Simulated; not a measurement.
## Why doesn't this V$_{2}$O$_{5}$ calculation finish?

V$_{2}$O$_{5}$ is taken as a measured crystal structure (space group Pmmn), 14 atoms in the cell. Source: COD entry 9012221; the sample's temperature and pressure aren't taken into account, and it need not be the stable phase.

These are results of a development build ahead of 0.2.0, DFT, PBE+U, PAW, plane waves, scalar-relativistic, not measurements.

```yaml
crystal:
  lattice:
    - [3.571, 0.0, 0.0]
    - [0.0, 11.544, 0.0]
    - [0.0, 0.0, 4.383]
  atoms:
    - { symbol: V, position: [0.0, 0.35123, 0.8914], spin: 2.0 }
    - { symbol: V, position: [0.0, 0.64877, 0.8914], spin: 2.0 }
    - { symbol: V, position: [0.5, 0.85123, 0.1086], spin: 2.0 }
    - { symbol: V, position: [0.5, 0.14877, 0.1086], spin: 2.0 }
    - { symbol: O, position: [0.0, 0.1809, 0.0028] }
    - { symbol: O, position: [0.0, 0.8191, 0.0028] }
    - { symbol: O, position: [0.5, 0.6809, 0.9972] }
    - { symbol: O, position: [0.5, 0.3191, 0.9972] }
    - { symbol: O, position: [0.0, 0.3545, 0.5303] }
    - { symbol: O, position: [0.0, 0.6455, 0.5303] }
    - { symbol: O, position: [0.5, 0.8545, 0.4697] }
    - { symbol: O, position: [0.5, 0.1455, 0.4697] }
    - { symbol: O, position: [0.0, 0.5, 0.9992] }
    - { symbol: O, position: [0.5, 0.0, 0.0008] }
magnetization:
  spin_polarized: true
hamiltonian:
  xc: pbe
  pseudopotentials: { kind: paw }
  hubbard: { sites: [{ species: V, l: d, u_eff: 6.1 }] }
basis:
  ecutwfc: 420
kpoints:
  mp_grid: { grid: [6, 2, 5] }
scf:
  occupations: { method: fermi_dirac, width: 0.05 }
  lower_state_search: "off"
  max_iter: 12
output:
  forces: true
  stress: true
```

The starting density is a sum of atomic densities.

Only one magnetic start was run, with no search, so the state need not be the lowest.

The run was started with:
```sh
dft run input.yaml --threads 2 --pin off --max-ram 5120MiB --backend cpu --events-out ev --progress --plain --runs-dir out
```

Time: 12 s on 2 threads of Intel(R) Xeon(R) 6975P-C (Granite Rapids), with other jobs on the host, peak memory 0.91 GiB.

| iteration | Harris–Foulkes energy + 17304 (eV) | largest residual (eV) | M (μB) | absolute moment (μB) |
| --- | --- | --- | --- | --- |
| 1 | 0.1497 | 1.46e+01 | 0.03 | 8.14 |
| 2 | 0.5502 | 4.52e+00 | 0.00 | 6.95 |
| 3 | 0.3807 | 1.95e+00 | 0.00 | 6.76 |
| 4 | 0.1393 | 1.17e+00 | 0.00 | 5.96 |
| 5 | -0.2055 | 7.53e-01 | 0.00 | 5.46 |
| 6 | -0.4782 | 4.72e-01 | 0.00 | 5.11 |
| 7 | -0.6510 | 3.50e-01 | 0.00 | 4.68 |
| 8 | -0.7800 | 2.51e-01 | 0.00 | 4.35 |
| 9 | -0.8719 | 1.97e-01 | 0.00 | 4.02 |
| 10 | -0.9419 | 1.58e-01 | 0.00 | 3.73 |
| 11 | -1.1215 | 6.20e-02 | 0.00 | 2.70 |
| 12 | -1.2368 | 1.90e-02 | 0.00 | 1.27 |

The run ends with: did not converge after 12 iterations: magnetization_residual = 1.90e-2 (threshold 1.00e-7), under the density mixer `msr1`, which `scf.mixing.algorithm: auto` chose by the deck's other keys (type `scf.mixing.algorithm: msr1` to keep it) [...]

**Question.** What is going wrong, and which changes make it converge?

**Answer.** The run is cut off after 12 iterations, too early to settle (residual 1.5e+01 eV at the start, 1.9e-02 eV at the end). The test that isn't met at the end is that of the magnetisation (residual 1.90e-2 eV). The setting at fault is “iteration limit 12”: with the default settings (MSR1 mixing, preconditioner Resta) the same cell converges in 23 iterations, non-magnetic, a gap of 2.70 eV on the k-mesh. The iteration limit is simply too low. Changes that cure it: iteration limit raised to 200 (23 iterations).
